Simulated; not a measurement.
Input and command of a plane-wave DFT calculation:

```yaml
crystal:
  lattice:
    - [4.4295510906, 0.0011223351, -0.0017532818]
    - [-2.211573269, 3.8578507175, 0.0031016249]
    - [-0.0816278035, -0.2106117649, 5.2989972949]
  atoms:
    - { symbol: Be, position: [0.669605259, 0.3429666255, 0.607543376] }
    - { symbol: Be, position: [0.3303234402, 0.664311296, 0.3999649438] }
    - { symbol: B, position: [0.0005974832, 0.0046070614, 0.4987416759] }
    - { symbol: H, position: [0.5653442047, 0.1324383414, 0.9801803286] }
    - { symbol: O, position: [0.3103029082, 0.003998634, 0.4940178574] }
    - { symbol: O, position: [0.000864341, 0.3140037573, 0.5007635654] }
    - { symbol: O, position: [0.6918012554, 0.6960793533, 0.501174444] }
    - { symbol: O, position: [0.6773528995, 0.3649503793, 0.9118974884] }
basis:
  ecutwfc: 420
kpoints:
  mp_grid: { grid: [6, 6, 4] }
hamiltonian:
  xc: pbe
  dispersion: d3bj
scf:
  occupations: { method: gaussian, width: 0.1 }
output:
  forces: true
  stress: true
  eigenvalues: true
relax:
  adjacent_minimum: "off"
  f_tol: 0.05
  max_steps: 60
  cell: { stress_tol: 0.5 }
```

```bash
dft run input.yaml --threads 2 --pin off --max-ram 5120MiB --backend cpu --events-out ev --progress --plain --runs-dir out
```

Processor: Intel(R) Xeon(R) Platinum 8488C (Sapphire Rapids), 2 threads, on a host shared with other jobs.

Problem. How long does it run, and how much memory does it take?

Solution. About 2.3 min on 2 threads of Intel(R) Xeon(R) Platinum 8488C (Sapphire Rapids) (shared host), peak memory 0.53 GiB. It solves 24 bands at 76 k points (the mesh reduced by the symmetry that the task leaves, which can be less than the crystal's) with about 1403 plane waves (on the last cell), in 155 SCF iterations over 23 ionic steps.
